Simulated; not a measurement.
Runs of the program on AlCo. It takes space group Pm-3m (No. 221, cubic). The conventional cell has a = 2.819 Å, b = 2.819 Å, c = 2.819 Å, α = 90.00°, β = 90.00°, γ = 90.00°. Co (site symmetry m-3m) is surrounded by 8 Al at 2.44 Å. Al (site symmetry m-3m) is surrounded by 8 Co at 2.44 Å. The cell is a database's computed one.

```csv
spin,fixed moment (μB),k mesh,gap on the mesh (eV),pressure (GPa),moment (μB)
"collinear, ferromagnetic start",1.0,8 × 8 × 8,-,(b),1.00
"collinear, random start",-,9 × 9 × 9,none,0.7,0.00
"collinear, ferromagnetic start",1.5,8 × 8 × 8,-,12.6,1.50
"collinear, ferromagnetic start",0.5,8 × 8 × 8,-,3.0,0.50
off,-,9 × 9 × 9,none,0.7,-
"collinear, program default start",0.0,8 × 8 × 8,-,(a),0.00
"collinear, ferromagnetic start",2.5,8 × 8 × 8,-,29.3,2.50
"collinear, ferromagnetic start",3.0,8 × 8 × 8,-,39.9,3.00
"collinear, ferromagnetic start",4.0,8 × 8 × 8,-,62.9,4.00
"collinear, ferromagnetic start",2.0,8 × 8 × 8,-,19.4,2.00
```

Alike in all rows: task single point; level PBEsol; potentials or basis built-in PAW; cell as given; cutoff (eV) 420; smearing fermi-dirac 0.05 eV.

Q: Fill in the values left out.

A: (a) 0.8; (b) 7.4.

Caveats: the PAW data sets come from PBE, with cores solved anew for the run's functional, which leaves a small shift of forces and pressure; the total moment is fixed, so each spin has its own Fermi level (some runs); the thresholds are loose for stress (some runs); the pressure on the cell as given is tens of GPa (some runs); the starting moments weren't kept (some runs).

A gap of «none» marks a metal or a gap under the smearing width.

Run times: 10 timed runs behind this (PBEsol single point; inputs of 2 atoms) took 0.87 to 1.8 s of wall time each (median 1.2 s), on 2 threads of AMD EPYC 7R13 (Zen 3). Launch command: `dft run input.yaml --threads 2 --pin off --max-ram 5632MiB --backend cpu --events-out ev --progress --plain --runs-dir out`. The hosts were shared, so the times are rough. The program was a development build.
